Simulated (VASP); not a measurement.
NbAgO3: single point with LDA

Crystal: NbAgO3.

```xyz
5
Lattice="4.0240 0.0000 0.0000 0.0000 4.0240 0.0000 0.0000 0.0000 4.0240" Properties=species:S:1:pos:R:3 pbc="T T T"
Nb    0.0000    0.0000    0.0000
Ag    2.0120    2.0120    2.0120
O     2.0120    0.0000    0.0000
O     0.0000    2.0120    0.0000
O     0.0000    0.0000    2.0120
```

The cell comes from a database or a generator and needn't be the stable form of this composition.

```yaml
Program: VASP 6.6.1
Task: single point
Functional: LDA
Potentials_or_basis: VASP PAW LDA potentials, release 64 (Nb_sv, Ag, O)
Cutoff: 520 eV
k_mesh: 4 × 4 × 4
Occupations: gaussian, width 0.1 eV
Spin: no spin polarisation
Dipole_correction: no
Further_INCAR_settings: ALGO = Normal; EDIFF = 1e-07; NBANDS = 29
```

| Quantity | Value |
| --- | --- |
| Pressure | -14.9 GPa |
| Band gap on the k mesh | 1.27 eV, indirect (least direct gap 1.49 eV) |

Levels at points of the mesh, in eV from the valence-band top:
| k point | band 17 | band 18 | band 19 | band 20 | band 21 | band 22 | band 23 | band 24 | band 25 | band 26 |
| --- | --- | --- | --- | --- | --- | --- | --- | --- | --- | --- |
| (0.00, 0.00, 0.00) | -1.34 | -1.34 | -1.10 | -1.10 | -1.10 | 1.42 | 1.42 | 1.42 | 1.49 | 4.94 |
| (0.50, 0.00, 0.00) | -1.48 | -1.42 | -0.28 | -0.22 | -0.22 | 1.27 | 3.74 | 3.74 | 4.64 | 4.95 |
| (0.50, 0.50, 0.00) | -1.40 | -1.33 | -0.65 | -0.65 | 0.00 | 3.77 | 3.77 | 4.53 | 5.25 | 6.27 |
| (0.50, 0.50, 0.50) | -1.33 | -1.33 | -0.30 | -0.30 | -0.30 | 3.14 | 4.82 | 4.82 | 4.82 | 9.85 |

It took 9.5 s on 1 thread of Intel(R) Xeon(R) 6975P-C (Granite Rapids) (shared host), peak memory 0.15 GiB.

A k mesh can miss the band edges. Expect the measured gap to be larger: semilocal functionals such as LDA lack the derivative discontinuity.
